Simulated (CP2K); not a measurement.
Ba2IrO4 under changes of volume

One of the cells (15.611 Å³/atom); the others are scaled copies at fixed shape and fractional positions:

```
Ir Ba O
1.0
     7.29860    0.00000    0.00000
     5.06999    5.25021    0.00000
    -6.18429   -2.62511    2.85182
Ir Ba O
1 2 4
Direct
  0.00000 0.00000 0.00000
  0.64509 0.64509 0.00000
  0.35491 0.35491 0.00000
  0.00000 0.50000 0.50000
  0.84579 0.84579 0.00000
  0.15421 0.15421 0.00000
  0.50000 0.00000 0.50000
```

The cell is a database's computed one.

- Program: CP2K 2026.2
- Functional: PBEsol
- Potentials or basis: POTENTIAL_UZH Ir GTH-PBE-q17, Ba GTH-PBE-q10, O GTH-PBE-q6; TZVP-MOLOPT-PBE-GTH basis
- Density cutoff: 8163 eV
- k mesh: 9 × 9 × 9
- Occupations: fermi-dirac, width 0.05 eV
- Spin: no spin polarisation

```csv
volume (Å³/atom),energy over the lowest point (meV/atom),pressure (GPa),largest force (eV/Å)
14.675,6.70,5.1,0.195
14.987,0.26,1.7,0.095
15.299,0.00,-1.2,0.134
15.611,?,?,?
15.924,15.09,-6.2,0.363
16.236,29.25,-8.3,0.475
16.548,47.23,-10.1,0.576
```

**Question.** What does the run at 15.611 Å³/atom give?

**Answer.** Energy over the lowest point 5.15 meV/atom; pressure -3.9 GPa; largest force 0.270 eV/Å.

Worked out: A Birch-Murnaghan fit of order 3 (a polynomial in V^(-2/3)) to the other rows has its minimum at 15.16 Å³/atom with B0 = V·E''(V) = 143 GPa and B' = 4.9 at fixed shape and positions, which overstates the stiffness. It gives 5.11 meV/atom at 15.611 Å³/atom, against the run's 5.15, and -dE/dV = -3.9 GPa, against -3.9.

Energies are extrapolated to zero smearing.

Caveats: the potentials were made for another functional, which shifts forces and pressure; the basis of atomic orbitals isn't converged, which shifts pressures, moduli and gaps; an odd number of electrons without spin polarisation forces a metal; a magnetic or distorted state may lie lower.

Run times: 7 timed runs behind this (PBEsol single point; inputs of 7 atoms) needed 4.7 to 6.6 min of wall time each (median 5.4 min), on 3 MPI ranks of Arm Neoverse V1. Launch command: `OMP_NUM_THREADS=1 mpirun -n 3 cp2k.psmp -i ba2iro4_eos.inp -o ba2iro4_eos.out`. The hosts were shared, so the times are rough.
